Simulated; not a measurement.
## YOF: computed properties

All numbers below come from DFT PBE, scalar-relativistic, plane waves, PAW.

Cutoff 420 eV; k points 6×6×4 on the computed 6-atom cell (Γ-centred); Gaussian smearing, width 0.02 eV; no spin polarisation.

The structure is relaxed at this level of theory with its symmetry kept. Whether it is the stable form of this composition wasn't checked.

```
Y O F
1.0
     3.85978    0.00000    0.00000
     0.00000    3.85978    0.00000
     0.00000    0.00000    5.49972
Y O F
2 2 2
Direct
  0.50000 0.00000 0.70956
  0.00000 0.50000 0.29044
  0.00000 0.00000 0.50000
  0.50000 0.50000 0.50000
  0.50000 0.50000 0.00000
  0.00000 0.00000 0.00000
```

```json
{
 "Space group": "P4/nmm (No. 129)",
 "Volume per atom": "13.66 Å³",
 "Formation energy from the elements' standard states (uncorrected)": "-3.861 eV/atom",
 "Kohn–Sham band gap": "5.05 eV, indirect from (0.245, 0.245, -0.500) to Γ",
 "Löwdin character of the top 1 eV of the valence band": "O 2p 86 %, Y 4d 7 %",
 "Löwdin character of the lowest 1 eV of the conduction band": "Y 4d 80 %, O 2p 8 %",
 "Electron masses at the edge by Cartesian direction of the standard setting (m_e; degenerate bands sorted by energy; no spin-orbit coupling)": "x: 0.47; y: 0.47; z: 0.65",
 "Hole masses at the edge by Cartesian direction of the standard setting (m_e; degenerate bands sorted by energy; no spin-orbit coupling)": "x: 1.2; y: 1.2; z: 12",
 "Bulk modulus": "123 GPa",
 "Its pressure derivative": "4.4",
 "Electronic dielectric constant xx, yy, zz of the standard setting (independent particles)": "3.7, 3.7, 3.4",
 "Bader charges (e)": "Y (2 in the cell) 2.23, O (2 in the cell) -1.38, F (2 in the cell) -0.84"
}
```

Cost: 14 of the runs behind this (inputs of 2 to 6 atoms) needed 1.6 to 39 s of wall time each (median 5.4 s), on 1 to 4 threads of various AMD EPYC, Arm Neoverse and Intel Xeon processors (where recorded). Among them: PBE fixed-volume relaxation (7 runs), 4.6 to 5.7 s each on one thread; PBE cell relaxation, 9.8 s on 4 threads; PBE single point, 30 s on one thread. The times give a sense of scale, and aren't a controlled comparison. Some hosts were shared with other jobs. The program was a development build.
